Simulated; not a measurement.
SiC (Moissanite 3C):

```
CELL_PARAMETERS angstrom
0.00000 2.17900 2.17900
2.17900 0.00000 2.17900
2.17900 2.17900 0.00000
ATOMIC_POSITIONS crystal
Si 0.00000 0.00000 0.00000
C 0.75000 0.75000 0.75000
```

Below is the output of the program for this cell. Logs are shortened: lines on timing, memory, paths and dates and some standing lists are left out, and cuts for length are marked.

```text
Warning: RAYON_NUM_THREADS=1 ignored (pool sized by the plan → 1); use --threads N
LAPW: plane waves up to 9.894 Å⁻¹, error target 1.0e-3 eV per atom; small_component_spin mean_spin; C in spheres of 0.854 Å, 6 of its electrons in bands, Dirac shells []; Si in spheres of 0.977 Å, 12 of its electrons in bands, Dirac shells [] (how accurate: hamiltonian.pseudopotentials.lapw.basis_error, Limitations)
Engine: dft, aarch64-unknown-linux-gnu
Pseudopotentials: kind: all_electron
Pseudopotential: Si, LAPW, valence charge 12, lapw/all_electron/scalar/gaussian/Si, Koelling and Harmon's equation, gaussian nucleus
Pseudopotential: C, LAPW, valence charge 6, lapw/all_electron/scalar/gaussian/C, Koelling and Harmon's equation, gaussian nucleus
Functional definition: PBE
  parameter kappa = 0.804
  parameter beta = 0.06672455060314922
  exchange = pbe_x(kappa = kappa, mu = beta*pi^2/3)
  correlation = pbe_c(beta = beta)
Crystal: 2 atoms, lattice volume = 20.692 Å³
Basis set: ecut = 372.95442255613426 eV, 331 PW (Γ), exchange–correlation at level 2
Bands: 13, of which v1, the nominal top of the filled ones, is band 9 counted from 1 (8 counted from 0)
Symmetry: 24 space group operations
Space group: F-43m (ITA 216), of the structure as read, at distance tolerance 2.7e-5 Å
k-points: 20 of 343 (time reversal used)
Non-local potential: Si, projectors of the file, none
Non-local potential: C, projectors of the file, none
Initial density: superposition of atomic densities (chi_scale 0.1, normalization cell, long waves kept (reshape's long-wave potential 0.00 eV rms))
Initial wavefunctions: plane waves of lowest kinetic energy (no species holds an atomic orbital)
Functional: x = pbe(κ = 0.804, μ = 0.2195149727645171), c = pbe(β = 0.06672455060314922)
iter 1 solved again at ethr=2.79e-2 eV; its pass at ethr=1.00e-1 eV (dr2=5.03e0 eV) is discarded
SCF iter   1: F=—  HF=-8931.374479 eV  |F-HF|=—  |Δ(HF+E_count)|=         —  Δρ=1.42e-1  dr2=5.03e0  ethr=2.79e-2  ⟨swp⟩=2.0  Hψ=1804  notcnv=0
preconditioner: auto → none  [insulator: Δε(μ)=3.735 eV  Ē_g=14.817 eV  σ=0.050 eV  W_gap=1.00  n_scr=8 (ndim 8)  ℏωp=23.1 eV  f_vac=0.000  D(μ)=0.00/eV (n_scr^D=0)  ε∞_Penn≈3.4]
[... 131 lines left out ...]
--- Stress (GPa, compression-positive) ---
        3.295897      -0.000000       0.000000
       -0.000000       3.295897       0.000000
        0.000000       0.000000       3.295897
  P = ⅓ Tr σ = 3.2959 GPa (32.959 kbar)
--- Band table (eV; the first three rows and the last of 20) ---
  k-point 0: bands = ["-252.7903", "-122.3945", "-78.4356", "-78.4356", "-78.4356", "-4.6444", "10.7618", "10.7618", "10.7618", "16.9842", "18.0623", "18.0623", "18.0623"]
  k-point 1: bands = ["-252.7903", "-122.3945", "-78.4359", "-78.4357", "-78.4357", "-4.2471", "8.9080", "10.5071", "10.5071", "17.1800", "18.4899", "18.4899", "18.8003"]
  k-point 2: bands = ["-252.7903", "-122.3944", "-78.4366", "-78.4358", "-78.4358", "-3.0980", "5.6429", "10.0447", "10.0447", "16.6016", "18.5765", "18.5765", "20.4135"]
  k-point 19: bands = ["-252.7903", "-122.3943", "-78.4368", "-78.4367", "-78.4362", "0.3997", "3.6936", "5.3126", "7.1687", "15.4501", "19.3342", "20.9349", "21.6830"]
--- Elastic constants: 2 strain directions × 2 members + reference (group order 24) ---
  dense FFT box of the reference and of every strained cell: 20×20×20
  strains applied: 11, 23; error gains: componentwise 1.00 (the most a stress slope's error grows in a printed constant), spectral 1.73 (1 for all six strains in a standard setting)
  C = ∂σ_k/∂η_j (tension-positive GPa; Voigt order 11 22 33 23 13 12):
       396.216    139.504    139.504      0.000     -0.000     -0.000
       139.504    396.216    139.504      0.000      0.000     -0.000
       139.504    139.504    396.216      0.000     -0.000      0.000
        -0.000     -0.000     -0.000    245.106     -0.000      0.000
         0.000      0.000     -0.000      0.000    245.106      0.000
        -0.000      0.000     -0.000     -0.000      0.000    245.106
  reference stress σ⁰ (GPa):     -3.296     -3.296     -3.296     -0.000     -0.000      0.000
  no Pulay correction (none for the plane-wave cutoff is built on LAPW): the batch's stresses and constants are at fixed plane waves
  C* (energy form; C + prestress term) asymmetry max|C*_kj − C*_jk| = 2.842e-14 GPa — a small one proves nothing (zero by symmetry where the batch's group is 432, −43m or m−3m); a large one is finite-difference/SCF noise where every solve meets its electron count
  moduli (Voigt/Reuss/Hill, GPa): K = 225.07/225.07/225.07   G = 198.41/179.72/189.06   E = 443.11   ν = 0.172
  mechanically stable: yes (min eigenvalue of sym C = 245.11 GPa)
  where every solve meets its electron count the energy-path curvature estimates C_jj along a normal strain and C_jj − ¼(σ⁰_aa + σ⁰_bb) along a shear (ab), closely only under elastic.basis: deformed
  strain η (Voigt 11):  stress-route row diagonal C_11 = 396.22 GPa, energy-path curvature d²(F+E_count)/dδ²/Ω₀ = 396.22 GPa
         δ    σ_11 (GPa)             F (eV)   n_scf  n_hpsi   n_pw
    -2.000e-3      -4.0892       -8929.5302590       7   13895    345   relax 0 steps, max|allowed force component| 5.55e-17 eV/Å
     2.000e-3      -2.5043       -8929.5319619       7   13796    345   relax 0 steps, max|allowed force component| 9.71e-17 eV/Å
  strain η (Voigt 23):  stress-route row diagonal C_44 = 245.11 GPa, energy-path curvature d²(F+E_count)/dδ²/Ω₀ = 246.76 GPa
         δ    σ_23 (GPa)             F (eV)   n_scf  n_hpsi   n_pw
    -2.000e-3      -0.4902       -8929.5311491       2    6722    345   relax 3 steps, max|allowed force component| 7.46e-7 eV/Å
     2.000e-3       0.4902       -8929.5311491       2    6736    345   relax 2 steps, max|allowed force component| 8.37e-7 eV/Å
```

**Question.** What input gives this log?

**Answer.** Elastic constants with PBE, no spin polarisation. The files as run (others can give the same):

input.yaml
```yaml
crystal:
  lattice:
    - [0.0, 2.179, 2.179]
    - [2.179, 0.0, 2.179]
    - [2.179, 2.179, 0.0]
  atoms:
    - { symbol: Si, position: [0.0, 0.0, 0.0] }
    - { symbol: C, position: [0.75, 0.75, 0.75] }
kpoints:
  mp_grid: { grid: [7, 7, 7] }
scf:
  occupations: { method: fermi_dirac, width: 0.05 }
hamiltonian:
  xc: pbe
  pseudopotentials: { kind: all_electron, lapw: { basis_error: 0.001 } }
output:
  forces: true
  stress: true
elastic:
  mode: relaxed_ion
  stencil: two_point
```

Potentials or basis: all-electron LAPW, scalar-relativistic.
Run with:
```bash
$ dft run input.yaml --threads 1 --pin off --max-ram 3072MiB --backend cpu --events-out ev --progress --plain --runs-dir out
```

Caveat: the cell is more than 3 GPa from zero pressure, which shifts response properties; an odd mesh through Γ misses points on the zone boundary, where band edges often lie.

The PBE elastic-constant run behind this (2 atoms in its input) took 60 s (wall time) on one thread of Arm Neoverse V1, with a peak memory of 0.33 GiB. The host was shared, and the program was a development build.
